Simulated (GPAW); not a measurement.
A calculation with GPAW 26.7.0 of SrTe (ASE script, structure typed inline):

Contents of run.py:

```python
from ase import Atoms
from ase.dft.bandgap import bandgap
from ase.io import write
from ase.units import Bohr, GPa
from gpaw import GPAW, PW
from gpaw.elf import elf_from_dft_calculation

atoms = Atoms(['Te', 'Sr'],
              cell=[[4.087916, 0.0, 0.0],
                    [0.0, 4.087916, 0.0],
                    [0.0, 0.0, 4.087916]],
              scaled_positions=[[0.5, 0.5, 0.5],
                                [0.0, 0.0, 0.0]],
              pbc=True)

calc = GPAW(mode=PW(600),
            xc='PBE',
            kpts={'size': (7, 7, 7), 'gamma': True},
            occupations={'name': 'fermi-dirac', 'width': 0.05},
            nbands=16,
            convergence={'density': 1e-05, 'energy': 1e-05},
            maxiter=150,
            txt='gpaw.txt')
atoms.calc = calc
energy = atoms.get_potential_energy()
forces = atoms.get_forces()
stress = atoms.get_stress()
calc.write('gs.gpw')
write('result.traj', atoms)
print(f'Energy: {energy:.6f} eV')
print('Forces (eV/A):')
print(forces.round(4))
print('Stress (GPa):', (stress / GPa).round(3))
print('Fermi level:', round(calc.get_fermi_level(), 4), 'eV')
print(f'Gap: {bandgap(calc)[0]:.4f} eV, direct: {bandgap(calc, direct=True)[0]:.4f} eV')

# fields on the real-space grid
write('density.cube', atoms, data=calc.get_pseudo_density() * Bohr**3)
write('potential.cube', atoms, data=calc.get_electrostatic_potential())
write('elf.cube', atoms, data=elf_from_dft_calculation(calc).data)
```

Potentials or basis: GPAW PAW data sets (gpaw-data 1.2.1), pw.

Command:

```console
$ OMP_NUM_THREADS=1 python run.py
```

The cell comes from a database or a generator and needn't be the stable form of this composition.

Write the same calculation in another form: native input, structure from a P1 CIF.

As run:

run.py

```python
from ase.io import read
from gpaw import PW
from gpaw.dft import DFT

atoms = read('SrTe.cif')

dft = DFT(atoms,
          mode=PW(600),
          xc='PBE',
          kpts={'size': (7, 7, 7), 'gamma': True},
          occupations={'name': 'fermi-dirac', 'width': 0.05},
          nbands=16,
          convergence={'density': 1e-05, 'energy': 1e-05},
          maxiter=150,
          txt='gpaw.txt')
print(f'Energy: {dft.calculate_energy():.6f} eV')
print('Forces (eV/A):')
print(dft.calculate_forces().round(4))
print('Stress (eV/A^3):', dft.calculate_stress().round(6))
dft.write_gpw_file('gs.gpw')
```

File SrTe.cif:

```cif
data_SrTe
_cell_length_a 4.08791600
_cell_length_b 4.08791600
_cell_length_c 4.08791600
_cell_angle_alpha 90.00000000
_cell_angle_beta 90.00000000
_cell_angle_gamma 90.00000000
_space_group_name_H-M_alt 'P1'
_space_group_name_Hall 'P 1'
_space_group_IT_number 1
loop_
_space_group_symop_operation_xyz
'x,y,z'
loop_
_atom_site_label
_atom_site_type_symbol
_atom_site_symmetry_multiplicity
_atom_site_Wyckoff_symbol
_atom_site_fract_x
_atom_site_fract_y
_atom_site_fract_z
_atom_site_occupancy
Te1 Te 1 a 0.5000000000 0.5000000000 0.5000000000 1
Sr1 Sr 1 a 0.0000000000 0.0000000000 0.0000000000 1
```

Potentials or basis: GPAW PAW data sets (gpaw-data 1.2.1), pw.

Run with:

```console
$ OMP_NUM_THREADS=1 python run.py
```

Both were run:

|  | ASE script, structure typed inline | native input, structure from a P1 CIF |
| --- | --- | --- |
| Pressure | 0.0 GPa | 0.0 GPa |
| Band gap on the k mesh | 0.89 eV, direct | 0.89 eV, direct |

Keys that steer only the numerical path or the files written may differ.

Caveat: spin-orbit coupling is left out, which moves the levels of the heavy elements; an odd mesh through Γ misses points on the zone boundary, where band edges often lie.

Cost: of two timed runs behind this (PBE single point; inputs of 2 atoms), the shorter took 9.8 s of wall time and the longer 10 s, on one thread of Arm Neoverse V2. The hosts were shared with other jobs.
